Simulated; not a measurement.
Runs of the program on TaS2. Symmetry: P6_3/mmc, No. 194, hexagonal system. The conventional cell has a = 3.339 Å, b = 3.339 Å, c = 12.551 Å, α = 90.00°, β = 90.00°, γ = 120.00°. Ta (site symmetry -6m2) is surrounded by 6 S at 2.47 Å. S (site symmetry 3m) has 3 Ta at 2.47 Å as nearest neighbours. The cell is a database's computed one.

| task | level | potentials or basis | spin | cutoff (eV) | points for each segment of the path | gap on the mesh (eV) | pressure (GPa) | V0 of scaled cells (Å³/atom) | B0 (GPa) | largest force (eV/Å) |
| --- | --- | --- | --- | --- | --- | --- | --- | --- | --- | --- |
| equation of state | PBE | built-in PAW small core | off | 420 | - | - | - | (c) | 123 | - |
| equation of state | PBE+D3(BJ) | built-in PAW | off | 420 | - | - | - | 19.90 | 130 | - |
| band structure | r2SCAN | built-in PAW | SOC, no magnetisation | 500 | 14 | none | -0.2 | - | - | 0.02 |
| single point | PBE | built-in PAW | off | 300 | - | none | (b) | - | - | (a) |

Alike in all rows: cell as given; k mesh 9 × 9 × 3; smearing fermi-dirac 0.05 eV.

Task: Estimate the missing entries.

Result: (a) 0.21; (b) 1.5; (c) 20.42.

Caveats: the cell was scaled at fixed shape and fractional positions, which overstates the stiffness of a crystal with free parameters, most of all of layers and chains (some runs); this functional lacks dispersion, which binds the layers, so the pressure and a relaxed spacing across them are unreliable (some runs); the PAW data sets come from PBE, with cores solved anew for the run's functional, which leaves a small shift of forces and pressure (some runs); the cutoff lies under the one recommended for these potentials (some runs).

A k mesh can miss the band edges, and rows without SOC leave out spin-orbit coupling on Ta.

A gap of «none» marks a metal or a gap under the smearing width.

Wall times with 6 atoms in the input: PBE single point, 1.6 s; PBE equation of state, 17 s; PBE+D3(BJ) equation of state, 18 s; r2SCAN band structure with spin-orbit coupling, 3 min. They ran on 2 threads of Arm Neoverse V2. Launch command of the longest: `dft run input.yaml --threads 2 --pin off --max-ram 5120MiB --backend cpu --events-out ev --progress --plain --runs-dir out`. Each time covers all that its run computed. The hosts were shared, and the program was a development build.
